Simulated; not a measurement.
**KNi2S2: what changed settings do**

The reference input for the program (plane-wave DFT with PAW):

```yaml
crystal:
  lattice:
    - [-1.8955, 1.8955, 6.4145]
    - [1.8955, -1.8955, 6.4145]
    - [1.8955, 1.8955, -6.4145]
  atoms:
    - { symbol: K, position: [0.0, 0.0, 0.0] }
    - { symbol: Ni, position: [0.75, 0.25, 0.5], spin: 2.0 }
    - { symbol: Ni, position: [0.25, 0.75, 0.5], spin: 2.0 }
    - { symbol: S, position: [0.36, 0.36, 0.0] }
    - { symbol: S, position: [0.64, 0.64, 0.0] }
basis:
  ecutwfc: 420
kpoints:
  mp_grid: { grid: [6, 6, 6] }
hamiltonian:
  xc: pbe
scf:
  occupations: { method: gaussian, width: 0.1 }
  lower_state_search: "off"
output:
  forces: true
  stress: true
  eigenvalues: true
  populations: true
magnetization:
  spin_polarized: true
```

Command:

```bash
dft run input.yaml --threads 1 --pin off --max-ram 1331MiB --backend cpu --events-out ev --progress --plain --runs-dir out
```

The run converges in 13 SCF iterations on 30 irreducible k-points: pressure -3.35 GPa, largest force 1.228 eV/Å, no gap, cell moment 2.48 μB.

Settings here are deliberately varied, not converged. Each trial's input is given as a difference from the reference's; energies are extrapolated to zero smearing where there is one, and pressure is positive in compression.

Trial 1 (volume scaled):

```diff
 crystal:
   lattice:
-    - [-1.8955, 1.8955, 6.4145]
-    - [1.8955, -1.8955, 6.4145]
-    - [1.8955, 1.8955, -6.4145]
+    - [-2.1000844451, 2.1000844451, 7.1068275776]
+    - [2.1000844451, -2.1000844451, 7.1068275776]
+    - [2.1000844451, 2.1000844451, -7.1068275776]
   atoms:
-    - { symbol: Ni, position: [0.75, 0.25, 0.5], spin: 2.0 }
-    - { symbol: Ni, position: [0.25, 0.75, 0.5], spin: 2.0 }
-    - { symbol: S, position: [0.36, 0.36, 0.0] }
-    - { symbol: S, position: [0.64, 0.64, 0.0] }
+    - { symbol: Ni, position: [0.75, 0.25, 0.5], spin: 1.07 }
+    - { symbol: Ni, position: [0.25, 0.75, 0.5], spin: 1.07 }
+    - { symbol: S, position: [0.36, 0.36, 0.0], spin: 0.21 }
+    - { symbol: S, position: [0.64, 0.64, 0.0], spin: 0.21 }
 kpoints:
-  mp_grid: { grid: [6, 6, 6] }
+  mp_grid: { grid: [4, 4, 4] }
```

The run converges in 20 SCF iterations on 13 irreducible k-points: energy 366 meV per atom above the reference, pressure -11.49 GPa, largest force 2.140 eV/Å, no gap, cell moment 3.00 μB.

Trial 2:

```diff
 crystal:
   atoms:
-    - { symbol: Ni, position: [0.75, 0.25, 0.5], spin: 2.0 }
-    - { symbol: Ni, position: [0.25, 0.75, 0.5], spin: 2.0 }
-    - { symbol: S, position: [0.36, 0.36, 0.0] }
-    - { symbol: S, position: [0.64, 0.64, 0.0] }
+    - { symbol: Ni, position: [0.75, 0.25, 0.5], spin: 1.07 }
+    - { symbol: Ni, position: [0.25, 0.75, 0.5], spin: 1.07 }
+    - { symbol: S, position: [0.36, 0.36, 0.0], spin: 0.21 }
+    - { symbol: S, position: [0.64, 0.64, 0.0], spin: 0.21 }
 basis:
+  precision: f64
 kpoints:
-  mp_grid: { grid: [6, 6, 6] }
+  mp_grid: { grid: [2, 1, 3] }
 hamiltonian:
-  xc: pbe
+  xc: lda
 scf:
+  eigensolver: { kind: davidson }
+  max_iter: 95
```

The run converges in 23 SCF iterations on 4 irreducible k-points: pressure -10.31 GPa, largest force 2.184 eV/Å, no gap, cell moment 2.12 μB. It warns that the mesh lowers the symmetry.

Trial 3 (origin moved):

```diff
 crystal:
   atoms:
-    - { symbol: K, position: [0.0, 0.0, 0.0] }
-    - { symbol: Ni, position: [0.75, 0.25, 0.5], spin: 2.0 }
-    - { symbol: Ni, position: [0.25, 0.75, 0.5], spin: 2.0 }
-    - { symbol: S, position: [0.36, 0.36, 0.0] }
-    - { symbol: S, position: [0.64, 0.64, 0.0] }
+    - { symbol: K, position: [0.127, 0.226, 0.519] }
+    - { symbol: Ni, position: [0.877, 0.476, 1.019], spin: 1.07 }
+    - { symbol: Ni, position: [0.377, 0.976, 1.019], spin: 1.07 }
+    - { symbol: S, position: [0.487, 0.586, 0.519], spin: 0.21 }
+    - { symbol: S, position: [0.767, 0.866, 0.519], spin: 0.21 }
-basis:
-  ecutwfc: 420
+basis: {}
 kpoints:
-  mp_grid: { grid: [6, 6, 6] }
+  mp_grid: { grid: [4, 4, 4] }
 hamiltonian:
-  xc: pbe
+  xc: blyp
 scf:
+  max_iter: 20
```

The run converges in 18 SCF iterations on 13 irreducible k-points: pressure 0.99 GPa, largest force 0.869 eV/Å, no gap, cell moment 2.32 μB. Forces of BLYP on these PAW sets can be off by 10 %.

Trial 4:

```diff
 crystal:
   atoms:
-    - { symbol: Ni, position: [0.75, 0.25, 0.5], spin: 2.0 }
-    - { symbol: Ni, position: [0.25, 0.75, 0.5], spin: 2.0 }
-    - { symbol: S, position: [0.36, 0.36, 0.0] }
-    - { symbol: S, position: [0.64, 0.64, 0.0] }
+    - { symbol: Ni, position: [0.75, 0.25, 0.5], spin: 1.07 }
+    - { symbol: Ni, position: [0.25, 0.75, 0.5], spin: 1.07 }
+    - { symbol: S, position: [0.36, 0.36, 0.0], spin: 0.21 }
+    - { symbol: S, position: [0.64, 0.64, 0.0], spin: 0.21 }
 kpoints:
-  mp_grid: { grid: [6, 6, 6] }
+  mp_grid: { grid: [2, 2, 2], shift: [0.25, 0.25, 0.25] }
+  band_path: { path: [[0, 0, 0], [0.5, 0, 0], [0.5, 0.5, 0.5]], npoints: 8 }
```

The run converges in 13 SCF iterations on 2 irreducible k-points: energy 39.4 meV per atom below the reference, pressure -2.41 GPa, largest force 0.818 eV/Å, no gap, cell moment 3.00 μB.

Wall times with 5 atoms in the input: LDA single point, 10 s; BLYP single point, 18 s; PBE single point (3 runs), 8.8 to 33 s each. They ran on one thread (processor not recorded). This isn't a like-for-like benchmark. The program was a development build.
